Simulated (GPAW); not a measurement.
A run of GPAW 26.7.0 is set up as follows.

run.py

```python
import numpy as np
from ase.dft.bandgap import bandgap
from ase.io import read, write
from ase.units import GPa
from gpaw import GPAW, PW
from gpaw.spinorbit import soc_eigenstates

atoms = read('SnS2.xyz')

calc = GPAW(mode=PW(600),
            xc='PBE',
            kpts={'size': (6, 6, 3), 'gamma': True},
            occupations={'name': 'fermi-dirac', 'width': 0.05},
            nbands=24,
            convergence={'density': 1e-05, 'energy': 1e-05},
            maxiter=150,
            txt='gpaw.txt')
atoms.calc = calc
energy = atoms.get_potential_energy()
forces = atoms.get_forces()
stress = atoms.get_stress()
calc.write('gs.gpw')
write('result.traj', atoms)
print(f'Energy: {energy:.6f} eV')
print('Forces (eV/A):')
print(forces.round(4))
print('Stress (GPa):', (stress / GPa).round(3))
print('Fermi level:', round(calc.get_fermi_level(), 4), 'eV')
print(f'Gap: {bandgap(calc)[0]:.4f} eV, direct: {bandgap(calc, direct=True)[0]:.4f} eV')

path = atoms.cell.bandpath('GMKGALHA,LM,KH', npoints=80, eps=1e-4)
bs_calc = calc.fixed_density(kpts=path, symmetry='off', nbands=38,
                             convergence={'bands': 'CBM+6.0', 'eigenstates': 1e-6}, txt='bands.txt')
bs = bs_calc.band_structure()
bs.write('bs.json')
print(f'Gap on the path: {bandgap(bs_calc)[0]:.4f} eV')

soc = soc_eigenstates(bs_calc, theta=54.7, phi=45)
np.savetxt('soc_bands.dat', soc.eigenvalues(), fmt='%.4f')
mesh = soc_eigenstates('gs.gpw', theta=54.7, phi=45)
np.savetxt('soc_mesh.dat', mesh.eigenvalues(), fmt='%.4f')
print('Fermi level with spin-orbit coupling:', round(mesh.fermi_level, 4), 'eV')
```

SnS2.xyz

```xyz
3
Lattice="3.6390000000 0.0000000000 0.0000000000 -1.8195000000 3.1514664444 0.0000000000 0.0000000000 0.0000000000 5.8680000000" Properties=species:S:1:pos:R:3 pbc="T T T"
Sn     0.0000000000      0.0000000000      0.0000000000
S      1.8195000002      1.0504888147      4.4010000000
S     -0.0000000002      2.1009776297      1.4670000000
```

Potentials or basis: GPAW PAW data sets (gpaw-data 1.2.1), pw.

Launch:

```bash
$ OMP_NUM_THREADS=1 python run.py
```

(1) Predict the largest force.

(2) Estimate the pressure.

(3) What does it give for the band gap on the k mesh?

(4) Predict the band gap along the path.

## Answers

(1) 0.199 eV/Å.

(2) 4.0 GPa.

(3) 1.43 eV, indirect (least direct gap 1.97 eV).

(4) 1.43 eV, indirect (least direct gap 1.95 eV).

Caveat: spin-orbit coupling was added after a scalar SCF, so levels and gaps hold it while energy, forces, pressure and moments don't; this program's spin-orbit splittings come out too wide for heavy elements; this functional lacks dispersion, which binds the layers, so the pressure and a relaxed spacing across them are unreliable.

The PBE band structure behind this (3 atoms in its input) took 60 s on one thread of Intel Xeon Platinum 8488C (Sapphire Rapids). The host was shared with other jobs, which can slow a run.
